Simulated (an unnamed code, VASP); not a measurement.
## Two plane-wave programs on Ti2O

File INCAR:

```
SYSTEM = Ti2O
ALGO = Fast
EDIFF = 1E-6
ENCUT = 520
GGA = RP
ISIF = 2
ISMEAR = -1
LASPH = .True.
LCHARG = .False.
LMAXMIX = 4
LREAL = .False.
LWAVE = .False.
NELM = 80
PREC = Accurate
SIGMA = 0.05
```

File KPOINTS:

```
k-points
0
Gamma
  10 10 6
  0 0 0
```

The input POSCAR:

```
Ti2O
1.0
    2.9194000000      0.0000000000      0.0000000000
   -1.4597000000      2.5282745638      0.0000000000
    0.0000000000      0.0000000000      4.7130000000
Ti O
2 1
Direct
    0.3333333333      0.6666666667      0.7212600000
    0.6666666667      0.3333333333      0.2787400000
    0.0000000000      0.0000000000      0.0000000000
```

The input KPOINTS_OPT:

```
path GMKGALHA,LM,KH
20
line-mode
reciprocal
 0.0000000000  0.0000000000  0.0000000000  G
 0.5000000000  0.0000000000  0.0000000000  M

 0.5000000000  0.0000000000  0.0000000000  M
 0.3333333333  0.3333333333  0.0000000000  K

 0.3333333333  0.3333333333  0.0000000000  K
 0.0000000000  0.0000000000  0.0000000000  G

 0.0000000000  0.0000000000  0.0000000000  G
 0.0000000000  0.0000000000  0.5000000000  A

 0.0000000000  0.0000000000  0.5000000000  A
 0.5000000000  0.0000000000  0.5000000000  L

 0.5000000000  0.0000000000  0.5000000000  L
 0.3333333333  0.3333333333  0.5000000000  H

 0.3333333333  0.3333333333  0.5000000000  H
 0.0000000000  0.0000000000  0.5000000000  A

 0.5000000000  0.0000000000  0.5000000000  L
 0.5000000000  0.0000000000  0.0000000000  M

 0.3333333333  0.3333333333  0.0000000000  K
 0.3333333333  0.3333333333  0.5000000000  H
```

The input input.yaml:

```yaml
crystal:
  lattice:
    - [2.9194, 0.0, 0.0]
    - [-1.4597, 2.5282745638, 0.0]
    - [0.0, 0.0, 4.713]
  atoms:
    - { symbol: Ti, position: [0.3333333333, 0.6666666667, 0.72126] }
    - { symbol: Ti, position: [0.6666666667, 0.3333333333, 0.27874] }
    - { symbol: O, position: [0.0, 0.0, 0.0] }
hamiltonian:
  xc: rpbe
  pseudopotentials: { kind: paw }
kpoints:
  mp_grid: { grid: [10, 10, 6] }
  band_path:
    path:
      - [[0.0, 0.0, 0.0], [0.5, 0.0, 0.0], [0.3333333333, 0.3333333333, 0.0], [0.0, 0.0, 0.0], [0.0, 0.0, 0.5], [0.5, 0.0, 0.5], [0.3333333333, 0.3333333333, 0.5], [0.0, 0.0, 0.5]]
      - [[0.5, 0.0, 0.5], [0.5, 0.0, 0.0]]
      - [[0.3333333333, 0.3333333333, 0.0], [0.3333333333, 0.3333333333, 0.5]]
    npoints: 14
scf:
  occupations: { method: fermi_dirac, width: 0.05 }
  n_extra_bands: 7
output:
  forces: true
  stress: true
  eigenvalues: true
  fatbands: false
```

Alike in both runs: task band structure; functional RPBE; k mesh 10 × 10 × 6; occupations fermi-dirac, width 0.05 eV; no spin polarisation.

|  | VASP | unnamed code |
| --- | --- | --- |
| version | VASP 6.6.1 | unnamed code |
| potentials or method | VASP PAW PBE potentials, release 64 (Ti_sv, O) | unnamed-code PAW |
| plane-wave cutoff (eV) | 520 | 420 |
| valence electrons in the cell | 30 | 30 |

VASP gave:

- gap on the k mesh at the Fermi level (eV): none
- pressure (GPa): 16.9
- largest component of the traceless stress (GPa): 4.44
- rms of the force components (eV/Å): 0.441

**Question.** Which values does the unnamed code return?

**Answer.** gap on the k mesh at the Fermi level (eV): none; pressure (GPa): 16.7; largest component of the traceless stress (GPa): 4.42; rms of the force components (eV/Å): 0.465.

Atom by atom the forces differ by 0.025 eV/Å (rms over components). A gap of «none» marks a metal or a gap that the smearing closes.

Caveats: semilocal functionals often make such compounds metallic where correlation or magnetic order opens a gap, which also shifts bond lengths; the PAW data sets were made with another functional, which shifts forces and pressure a little (VASP); the pressure holds a Pulay correction of +0.3 GPa for the finite cutoff (unnamed code); the PAW data sets come from PBE, with cores solved anew for the run's functional, which leaves a small shift of forces and pressure (unnamed code).

Cost of the runs:

- unnamed code: 0.95 s of wall time on 2 threads of an AMD EPYC 9R45 (Zen 5), started by `dft run input.yaml --threads 2 --pin off --max-ram 5632MiB --backend cpu --events-out ev --progress --plain --runs-dir out`.

Each run was timed once on a shared host, so it is rough. A run may also have computed things that aren't shown. The unnamed code was a development build.
